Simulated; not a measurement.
**K2ZrO3: a single-point run**

Aim: the field gradients at the nuclei of K2ZrO3, from a sound single-point run.

Method: DFT, PBE, plane-wave PAW, default files, scalar-relativistic.

1 further run of the same task is left out (it didn't finish).

## (1) The system as given

It takes space group Pnma (No. 62, orthorhombic). Conventional cell: a = 5.930 Å, b = 10.480 Å, c = 7.030 Å, α = 90.00°, β = 90.00°, γ = 90.00°. K (site symmetry 1) is surrounded by 6 O at 2.65 to 3.00 Å. Around Zr (site symmetry m) lie 5 O at 1.92 to 2.11 Å. O (site symmetry m) has 1 Zr at 1.92 Å and 2 K at 2.65 Å as nearest neighbours. Around O (site symmetry 1) lie 2 Zr at 2.11 Å and 4 K at 2.75 to 3.00 Å.

Coordinates:

```
CELL_PARAMETERS angstrom
5.93000 0.00000 0.00000
0.00000 10.48000 0.00000
0.00000 0.00000 7.03000
ATOMIC_POSITIONS crystal
K 0.26400 0.58570 0.11430
K 0.23600 0.41430 0.61430
K 0.76400 0.91430 0.38570
K 0.73600 0.08570 0.88570
K 0.73600 0.41430 0.88570
K 0.76400 0.58570 0.38570
K 0.23600 0.08570 0.61430
K 0.26400 0.91430 0.11430
Zr 0.27300 0.25000 0.15980
Zr 0.22700 0.75000 0.65980
Zr 0.77300 0.25000 0.34020
Zr 0.72700 0.75000 0.84020
O 0.17500 0.75000 0.39000
O 0.32500 0.25000 0.89000
O 0.67500 0.75000 0.11000
O 0.82500 0.25000 0.61000
O 0.01500 0.12100 0.23400
O 0.48500 0.87900 0.73400
O 0.51500 0.37900 0.26600
O 0.98500 0.62100 0.76600
O 0.98500 0.87900 0.76600
O 0.51500 0.12100 0.26600
O 0.48500 0.62100 0.73400
O 0.01500 0.37900 0.23400
```

## (2) The run

The input, input.yaml:

```yaml
crystal:
  lattice:
    - [5.93, 0.0, 0.0]
    - [0.0, 10.48, 0.0]
    - [0.0, 0.0, 7.03]
  atoms:
    - { symbol: K, position: [0.264, 0.5857, 0.1143] }
    - { symbol: K, position: [0.236, 0.4143, 0.6143] }
    - { symbol: K, position: [0.764, 0.9143, 0.3857] }
    - { symbol: K, position: [0.736, 0.0857, 0.8857] }
    - { symbol: K, position: [0.736, 0.4143, 0.8857] }
    - { symbol: K, position: [0.764, 0.5857, 0.3857] }
    - { symbol: K, position: [0.236, 0.0857, 0.6143] }
    - { symbol: K, position: [0.264, 0.9143, 0.1143] }
    - { symbol: Zr, position: [0.273, 0.25, 0.1598] }
    - { symbol: Zr, position: [0.227, 0.75, 0.6598] }
    - { symbol: Zr, position: [0.773, 0.25, 0.3402] }
    - { symbol: Zr, position: [0.727, 0.75, 0.8402] }
    - { symbol: O, position: [0.175, 0.75, 0.39] }
    - { symbol: O, position: [0.325, 0.25, 0.89] }
    - { symbol: O, position: [0.675, 0.75, 0.11] }
    - { symbol: O, position: [0.825, 0.25, 0.61] }
    - { symbol: O, position: [0.015, 0.121, 0.234] }
    - { symbol: O, position: [0.485, 0.879, 0.734] }
    - { symbol: O, position: [0.515, 0.379, 0.266] }
    - { symbol: O, position: [0.985, 0.621, 0.766] }
    - { symbol: O, position: [0.985, 0.879, 0.766] }
    - { symbol: O, position: [0.515, 0.121, 0.266] }
    - { symbol: O, position: [0.485, 0.621, 0.734] }
    - { symbol: O, position: [0.015, 0.379, 0.234] }
kpoints:
  mp_grid: { grid: [1, 1, 1] }
scf:
  occupations: { method: fermi_dirac, width: 0.02 }
  max_iter: 60
hamiltonian:
  xc: pbe
  pseudopotentials: { kind: paw }
output:
  forces: true
  stress: true
  populations: true
  efg:
    quadrupole_moments_barn: { K: 0.0603, Zr: -0.176, O: -0.02558 }
    contact_densities: true
```

Started as:

```console
$ dft run input.yaml --threads 1 --pin off --max-ram 3072MiB --backend cpu --events-out ev --progress --plain --runs-dir out
```

Output:

```text
Warning: RAYON_NUM_THREADS=1 ignored (pool sized by the plan → 1); use --threads N
Zr: output.efg is read without spin–orbit coupling, which moves field gradients at and beside such atoms by some per cent and up to a factor of two; PAW files take it under magnetization.noncollinear and magnetization.spin_orbit
Engine: dft, aarch64-unknown-linux-gnu
Pseudopotentials: kind: paw
Pseudopotential: K, paw, valence charge 9, recommended cutoff 420 eV (normal), K.paw
Pseudopotential: Zr, paw, valence charge 12, recommended cutoff 420 eV (normal), Zr.paw
Pseudopotential: O, paw, valence charge 6, recommended cutoff 420 eV (normal), O.paw
Functional definition: PBE
  parameter kappa = 0.804
  parameter beta = 0.06672455060314922
  exchange = pbe_x(kappa = kappa, mu = beta*pi^2/3)
  correlation = pbe_c(beta = beta)
Crystal: 24 atoms, lattice volume = 436.889 Å³
Basis set: ecut = 420 eV, 8535 PW (Γ), exchange–correlation on 80×144×96 points (8 copies of the dense FFT grid, shifted against one another)
Bands: 120, of which v1, the nominal top of the filled ones, is band 96 counted from 1 (95 counted from 0)
Symmetry: 8 space group operations
Space group: Pnma (ITA 62), of the structure as read, at distance tolerance 7.6e-5 Å
k-points: 1
Non-local potential: K, projectors of the file, l = 0: 3, l = 1: 2, l = 2: 2
Non-local potential: Zr, projectors of the file, l = 0: 3, l = 1: 2, l = 2: 2, l = 3: 2
Non-local potential: O, projectors of the file, l = 0: 2, l = 1: 2, l = 2: 1
PAW form: soft (Blöchl's): semilocal exchange-correlation on the pseudo side does not see the compensation charge
PAW one-centre angular grid: K, 110 points (default); XC on 64 Gauss nodes
PAW one-centre angular grid: Zr, 590 points (default); XC on 64 Gauss nodes
PAW one-centre angular grid: O, 110 points (default); XC on 64 Gauss nodes
Initial density: superposition of atomic densities (neutral atoms: chi_scale 0, normalization atom), corrected by the library's trained network
Initial wavefunctions: pseudopotential atomic-orbital guess
Functional: x = pbe(κ = 0.804, μ = 0.2195149727645171), c = pbe(β = 0.06672455060314922)
SCF iter   1: F=—  HF=-35875.922700 eV  |F-HF|=—  |Δ(HF+E_count)|=         —  Δρ=4.01e-3  dr2=5.79e-2  ethr=1.77e-3  ⟨swp⟩=7.0  Hψ=527  notcnv=0
preconditioner: auto → Resta (q_TF=auto, 2.379 Å⁻¹)  ε∞=3.6  [insulator: Δε(μ)=3.734 eV  Ē_g=13.145 eV  σ=0.020 eV  W_gap=1.00  n_scr=102 (ndim 8)  ℏωp=21.3 eV  f_vac=0.086  D(μ)=0.00/eV (n_scr^D=0)  ε∞_Penn≈3.6]
SCF iter   2: F=—  HF=-35875.913311 eV  |F-HF|=—  |Δ(HF+E_count)|=   9.39e-3  Δρ=2.24e-3  dr2=1.42e-2  ethr=3.02e-5  ⟨swp⟩=2.0  Hψ=242  notcnv=0  defer=16
SCF iter   3: F=—  HF=-35875.913379 eV  |F-HF|=—  |Δ(HF+E_count)|=   6.75e-5  Δρ=1.06e-3  dr2=4.98e-3  ethr=7.41e-6  ⟨swp⟩=2.0  Hψ=176  notcnv=0  defer=16
SCF iter   4: F=—  HF=-35875.913892 eV  |F-HF|=—  |Δ(HF+E_count)|=   5.13e-4  Δρ=2.50e-4  dr2=2.77e-4  ethr=2.59e-6  ⟨swp⟩=2.0  Hψ=172  notcnv=0  defer=16
SCF iter   5: F=—  HF=-35875.914035 eV  |F-HF|=—  |Δ(HF+E_count)|=   1.43e-4  Δρ=1.98e-4  dr2=1.51e-4  ethr=1.44e-7  ⟨swp⟩=2.0  Hψ=176  notcnv=0  defer=16
SCF iter   6: F=—  HF=-35875.914047 eV  |F-HF|=—  |Δ(HF+E_count)|=   1.21e-5  Δρ=4.31e-5  dr2=6.50e-6  ethr=7.88e-8  ⟨swp⟩=2.0  Hψ=176  notcnv=0  defer=16
SCF iter   7: F=—  HF=-35875.914023 eV  |F-HF|=—  |Δ(HF+E_count)|=   2.37e-5  Δρ=8.81e-6  dr2=3.42e-7  ethr=3.39e-9  ⟨swp⟩=2.0  Hψ=186  notcnv=0  defer=16
SCF iter   8: F=-35875.914024 eV  HF=-35875.914024 eV  |F-HF|=1.83e-8  |Δ(HF+E_count)|=   4.83e-7  Δρ=1.76e-6  dr2=1.34e-8  ethr=5.21e-11  ⟨swp⟩=11.0  Hψ=551  notcnv=0
SCF 1 converged in 8 iterations: F = -35875.914024 eV  dr2 = 1.34e-8
SCF converged after 8 iterations
Free energy (F): -35875.914024 eV
Harris-Foulkes:  -35875.914024 eV  (|F-HF|=1.83e-8)
Internal energy: -35875.914024 eV  (E = F + TS)
E sigma→0 (E₀):  -35875.914024 eV
Fermi energy:    7.161295 eV
--- Per-component energies (eV) ---
  E_band       = -1433.327415
  E_kinetic    = 5485.271713
  E_local      = -12976.936842  (includes V_loc(G=0)·N_el)
  E_nonlocal   = 982.510922
  E_hartree    = 4640.202816
  E_xc         = -2629.314573
  E_vxc        = -3232.706698  (∫ρ·V_xc dr)
  E_paw        = -19960.995403  (= ΣΔE_a)
  E_vpaw       = -971.899330  (= ΣTr[D̂ρ^β])
  E_aug_tail   = 0.029376  (compensation charges beyond the density's cutoff)
  E_ewald      = -11416.682033
  E_smearing   = -0.000000  (= −TS)
  E_closure    = 0.000000  (closes the sum)
  Σ components = -35875.914024   (vs F -35875.914024, Δ=0.00e0)
--- Forces (eV/Å), atoms counted from 1 ---
  atom   1  K      0.02815973     0.04391227    -0.05115025
  atom   2  K     -0.02815973    -0.04391227    -0.05115025
  atom   3  K      0.02815973    -0.04391227     0.05115025
  atom   4  K     -0.02815973     0.04391227     0.05115025
  atom   5  K     -0.02815973    -0.04391227     0.05115025
  atom   6  K      0.02815973     0.04391227     0.05115025
  atom   7  K     -0.02815973     0.04391227    -0.05115025
  atom   8  K      0.02815973    -0.04391227    -0.05115025
  atom   9  Zr     0.15665513     0.00000000    -0.18861350
  atom  10  Zr    -0.15665513     0.00000000    -0.18861350
  atom  11  Zr     0.15665513    -0.00000000     0.18861350
  atom  12  Zr    -0.15665513     0.00000000     0.18861350
  atom  13  O      0.02343196     0.00000000     0.30414544
  atom  14  O     -0.02343196     0.00000000     0.30414544
  atom  15  O      0.02343196     0.00000000    -0.30414544
  atom  16  O     -0.02343196     0.00000000    -0.30414544
  atom  17  O     -0.03814739     0.19177360    -0.09101821
  atom  18  O      0.03814739    -0.19177360    -0.09101821
  atom  19  O     -0.03814739    -0.19177360     0.09101821
  atom  20  O      0.03814739     0.19177360     0.09101821
  atom  21  O      0.03814739    -0.19177360     0.09101821
  atom  22  O     -0.03814739     0.19177360     0.09101821
  atom  23  O      0.03814739     0.19177360    -0.09101821
  atom  24  O     -0.03814739    -0.19177360    -0.09101821
  max |Σ_I F_I| component: 5.55e-17 eV/Å
--- Stress (GPa, compression-positive) ---
        0.557690       0.000000       0.000000
        0.000000       0.281713       0.000000
        0.000000       0.000000      -0.034171
  P = ⅓ Tr σ = 0.2684 GPa (2.684 kbar)
--- PAW observables at the nuclei: V_zz in 10²¹ V/m², potentials from the cell's mean, atoms counted from 1 ---
  atom   1  K  V_zz =    +1.475653   η = 0.2319   by run symmetry: allowed   C_q = +2.1516 MHz
            electrostatic potential = -2065.985858 V   contact ρ = 34767.184420 e/Å³
  atom   2  K  V_zz =    +1.475653   η = 0.2319   by run symmetry: allowed   C_q = +2.1516 MHz
            electrostatic potential = -2065.985858 V   contact ρ = 34767.184420 e/Å³
  atom   3  K  V_zz =    +1.475653   η = 0.2319   by run symmetry: allowed   C_q = +2.1516 MHz
            electrostatic potential = -2065.985858 V   contact ρ = 34767.184420 e/Å³
  atom   4  K  V_zz =    +1.475653   η = 0.2319   by run symmetry: allowed   C_q = +2.1516 MHz
            electrostatic potential = -2065.985858 V   contact ρ = 34767.184420 e/Å³
  atom   5  K  V_zz =    +1.475653   η = 0.2319   by run symmetry: allowed   C_q = +2.1516 MHz
            electrostatic potential = -2065.985858 V   contact ρ = 34767.184420 e/Å³
  atom   6  K  V_zz =    +1.475653   η = 0.2319   by run symmetry: allowed   C_q = +2.1516 MHz
            electrostatic potential = -2065.985858 V   contact ρ = 34767.184420 e/Å³
  atom   7  K  V_zz =    +1.475653   η = 0.2319   by run symmetry: allowed   C_q = +2.1516 MHz
            electrostatic potential = -2065.985858 V   contact ρ = 34767.184420 e/Å³
  atom   8  K  V_zz =    +1.475653   η = 0.2319   by run symmetry: allowed   C_q = +2.1516 MHz
            electrostatic potential = -2065.985858 V   contact ρ = 34767.184420 e/Å³
  atom   9  Zr V_zz =    -9.280095   η = 0.8404   by run symmetry: allowed   C_q = +39.4929 MHz
            electrostatic potential = -5920.755942 V   contact ρ = 490525.316032 e/Å³
  atom  10  Zr V_zz =    -9.280095   η = 0.8404   by run symmetry: allowed   C_q = +39.4929 MHz
            electrostatic potential = -5920.755942 V   contact ρ = 490525.316032 e/Å³
  atom  11  Zr V_zz =    -9.280095   η = 0.8404   by run symmetry: allowed   C_q = +39.4929 MHz
            electrostatic potential = -5920.755942 V   contact ρ = 490525.316032 e/Å³
  atom  12  Zr V_zz =    -9.280095   η = 0.8404   by run symmetry: allowed   C_q = +39.4929 MHz
            electrostatic potential = -5920.755942 V   contact ρ = 490525.316032 e/Å³
  atom  13  O  V_zz =    +1.992035   η = 0.8236   by run symmetry: allowed   C_q = -1.2321 MHz
            electrostatic potential = -622.557493 V   contact ρ = 2158.171472 e/Å³
  atom  14  O  V_zz =    +1.992035   η = 0.8236   by run symmetry: allowed   C_q = -1.2321 MHz
            electrostatic potential = -622.557493 V   contact ρ = 2158.171472 e/Å³
  atom  15  O  V_zz =    +1.992035   η = 0.8236   by run symmetry: allowed   C_q = -1.2321 MHz
            electrostatic potential = -622.557493 V   contact ρ = 2158.171472 e/Å³
  atom  16  O  V_zz =    +1.992035   η = 0.8236   by run symmetry: allowed   C_q = -1.2321 MHz
            electrostatic potential = -622.557493 V   contact ρ = 2158.171472 e/Å³
  atom  17  O  V_zz =    -1.291750   η = 0.3186   by run symmetry: allowed   C_q = +0.7990 MHz
            electrostatic potential = -622.275169 V   contact ρ = 2156.978274 e/Å³
  atom  18  O  V_zz =    -1.291750   η = 0.3186   by run symmetry: allowed   C_q = +0.7990 MHz
            electrostatic potential = -622.275169 V   contact ρ = 2156.978274 e/Å³
  atom  19  O  V_zz =    -1.291750   η = 0.3186   by run symmetry: allowed   C_q = +0.7990 MHz
            electrostatic potential = -622.275169 V   contact ρ = 2156.978274 e/Å³
  atom  20  O  V_zz =    -1.291750   η = 0.3186   by run symmetry: allowed   C_q = +0.7990 MHz
            electrostatic potential = -622.275169 V   contact ρ = 2156.978274 e/Å³
  atom  21  O  V_zz =    -1.291750   η = 0.3186   by run symmetry: allowed   C_q = +0.7990 MHz
            electrostatic potential = -622.275169 V   contact ρ = 2156.978274 e/Å³
  atom  22  O  V_zz =    -1.291750   η = 0.3186   by run symmetry: allowed   C_q = +0.7990 MHz
            electrostatic potential = -622.275169 V   contact ρ = 2156.978274 e/Å³
  atom  23  O  V_zz =    -1.291750   η = 0.3186   by run symmetry: allowed   C_q = +0.7990 MHz
            electrostatic potential = -622.275169 V   contact ρ = 2156.978274 e/Å³
  atom  24  O  V_zz =    -1.291750   η = 0.3186   by run symmetry: allowed   C_q = +0.7990 MHz
            electrostatic potential = -622.275169 V   contact ρ = 2156.978274 e/Å³
--- Band table (eV) ---
  k-point 0: bands = ["-41.3186", "-41.3186", "-41.2606", "-41.2606", "-23.0973", "-23.0663", "-23.0617", "-23.0348", "-23.0291", "-23.0270", "-23.0047", "-22.9970", "-19.9570", "-19.9566", "-19.7885", "-19.7883", "-19.7053", "-19.7022", "-19.6919", "-19.6919", "-19.4287", "-19.4284", "-19.1867", "-19.1867", "-10.6165", "-10.5419", "-10.3861", "-10.3414", "-9.7545", "-9.6921", "-9.6007", "-9.5719", "-9.5275", "-9.5099", "-9.4684", "-9.4269", "-6.7465", "-6.7407", "-6.7183", "-6.7082", "-6.6898", "-6.6614", "-6.6406", "-6.6166", "-6.5951", "-6.5635", "-6.5570", "-6.5409", "-6.5214", "-6.5157", "-6.5005", "-6.4651", "-6.4326", "-6.4196", "-6.4152", "-6.3766", "-6.3754", "-6.3695", "-6.3637", "-6.3389", "2.5779", "2.5962", "2.6026", "2.6032", "2.8683", "2.8820", "3.0540", "3.0981", "3.1414", "3.2136", "3.4632", "3.4837", "3.4993", "3.5151", "3.7703", "4.1025", "4.1128", "4.1396", "4.1664", "4.2036", "4.2769", "4.3002", "4.3481", "4.4225", "4.5323", "4.6452", "4.7886", "4.8304", "4.8787", "4.8995", "4.9182", "4.9373", "5.0615", "5.0888", "5.2948", "5.3183", "8.9989", "9.5192", "10.0039", "10.2675", "10.3516", "10.3755", "10.7897", "10.8060", "11.3491", "11.4063", "11.4277", "11.4612", "11.4911", "11.5954", "11.6819", "11.6872", "11.7034", "11.7166", "12.1257", "12.3029", "12.4017", "12.5646", "12.6395", "12.8566"]
--- Löwdin populations: 24 sites ---
  site symbol       q [e]
     0      K      8.1719
     1      K      8.1719
     2      K      8.1719
     3      K      8.1719
     4      K      8.1719
     5      K      8.1719
     6      K      8.1719
     7      K      8.1719
     8     Zr     10.7504
     9     Zr     10.7504
    10     Zr     10.7504
    11     Zr     10.7504
    12      O      6.8924
    13      O      6.8924
    14      O      6.8924
    15      O      6.8924
    16      O      6.8640
    17      O      6.8640
    18      O      6.8640
    19      O      6.8640
    20      O      6.8640
    21      O      6.8640
    22      O      6.8640
    23      O      6.8640
  spilling = 0.005943 (of n_electrons = 192.000000)
```

Run time: 13 s. Hardware: 1 thread of Arm Neoverse N1, shared host; peak memory 0.56 GiB.

## (3) Checking the result

The program finished normally, with warnings (gradients without spin orbit). Convergence says nothing about whether the input makes sense.

Look at the input: kpoints.mp_grid.grid is [1, 1, 1]. Band dispersion is ignored when only one k-point is used.

The test: set kpoints.mp_grid.grid to [4, 3, 4].

## (4) Second run, to compare

Besides the cure, the input differs in scf.max_iter, output requests.

Changes to input.yaml since step 2:

```diff
@@ -31,6 +31,5 @@
 kpoints:
-  mp_grid: { grid: [1, 1, 1] }
+  mp_grid: { grid: [4, 3, 4] }
 scf:
   occupations: { method: fermi_dirac, width: 0.02 }
-  max_iter: 60
 hamiltonian:
@@ -45 +44,5 @@
     contact_densities: true
+  write_density: true
+  write_potential: true
+  elf: true
+  volumetric_format: npy
```

Started as:

```console
$ dft run input.yaml --threads 1 --pin off --max-ram 3072MiB --backend cpu --events-out ev --progress --plain --runs-dir out
```

The main lines of its log:

```text
[...]
Basis set: ecut = 420 eV, 8535 PW (Γ), exchange–correlation on 80×144×96 points (8 copies of the dense FFT grid, shifted against one another)
[...]
k-points: 18 of 48
[...]
SCF iter   1: F=—  HF=-35876.563393 eV  |F-HF|=—  |Δ(HF+E_count)|=         —  Δρ=2.48e-3  dr2=2.75e-2  ethr=1.77e-3  ⟨swp⟩=6.6  Hψ=9344  notcnv=0  defer=10
preconditioner: auto → Resta (q_TF=auto, 2.379 Å⁻¹)  ε∞=3.6  [insulator: Δε(μ)=3.734 eV  Ē_g=13.197 eV  σ=0.020 eV  W_gap=1.00  n_scr=102 (ndim 8)  ℏωp=21.3 eV  f_vac=0.086  D(μ)=0.00/eV (n_scr^D=0)  ε∞_Penn≈3.6]
SCF iter   2: F=—  HF=-35876.559285 eV  |F-HF|=—  |Δ(HF+E_count)|=   4.11e-3  Δρ=1.48e-3  dr2=5.90e-3  ethr=1.43e-5  ⟨swp⟩=2.1  Hψ=4326  notcnv=0  defer=322
[...]
SCF iter   6: F=—  HF=-35876.560442 eV  |F-HF|=—  |Δ(HF+E_count)|=   2.71e-4  Δρ=2.52e-5  dr2=2.17e-6  ethr=2.08e-8  ⟨swp⟩=2.0  Hψ=3134  notcnv=0  defer=322
SCF iter   7: F=-35876.560446 eV  HF=-35876.560446 eV  |F-HF|=1.36e-7  |Δ(HF+E_count)|=   3.76e-6  Δρ=3.90e-6  dr2=6.79e-8  ethr=5.21e-11  ⟨swp⟩=13.2  Hψ=16575  notcnv=0
[...]
SCF converged after 7 iterations
Free energy (F): -35876.560446 eV
[...]
E sigma→0 (E₀):  -35876.560446 eV
Fermi energy:    7.141631 eV
[...]
  P = ⅓ Tr σ = 0.3532 GPa (3.532 kbar)
[...]
```

Wall time 3.1 min (1 thread of Arm Neoverse N1, shared host); peak memory 1.1 GiB.

The printed gradients, by site:

```tsv
site	atoms	first shell	V_zz (10²¹ V/m²)	η	C_Q (MHz)
K	1, 2, 3, 4, …	6 O at 2.65–3.00 Å	1.39	0.33	2.03 (³⁹K)
Zr	9, 10, 11, 12	5 O at 1.92–2.11 Å	7.14	0.93	-30.4 (⁹¹Zr)
O13	13, 14, 15, 16	1 Zr at 1.92 Å; also 4 K at 2.65–2.98 Å	-1.83	0.31	1.13 (¹⁷O)
O17	17, 18, 19, 20, …	2 Zr at 2.11 Å, angle 100°; also 4 K at 2.75–3.00 Å	0.72	0.16	-0.445 (¹⁷O)
```

C_Q = eQV_zz/h, which is 24.18 MHz for Q = 1 b and V_zz = 10²¹ V/m²; η = (V_xx − V_yy)/V_zz. Q values from Pyykkö, Mol. Phys. 116, 1328 (2018).

| run | ending | energy change | pressure (GPa) | gap (eV) | force (eV/Å) | cycles | time |
| --- | --- | --- | --- | --- | --- | --- | --- |
| first try | converged | +26.9 meV/atom | 0.3 | 3.68 | 0.31 | 8 | 13 s |
| second try | converged | 0 | 0.4 | 3.72 | 0.30 | 7 | 3.1 min |

## (5) Summary of results

```
                           quantity                    value
                          first try  converged, 8 SCF cycles
                 fault in the input              one k-point
                         second try  converged, 7 SCF cycles
energy (zero set by the potentials)           -35876.5604 eV
                           pressure                 0.35 GPa
                    gap on the mesh                  3.72 eV
                      largest force               0.298 eV/Å
               largest V_zz in size   7.14 × 10²¹ V/m² at Zr
```

Both runs converge, but the first lies +26.9 meV/atom from the second; on mending, the gap on the mesh goes from 3.68 to 3.72 eV. The second, on usual settings, is the one to trust of the two, though its own convergence isn't tested here. The largest force in the second run is 0.298 eV/Å, so the atoms are not at their relaxed places.

These are semilocal Kohn-Sham gaps, which aren't the measured quantity. Such gaps usually fall short of the measured ones.
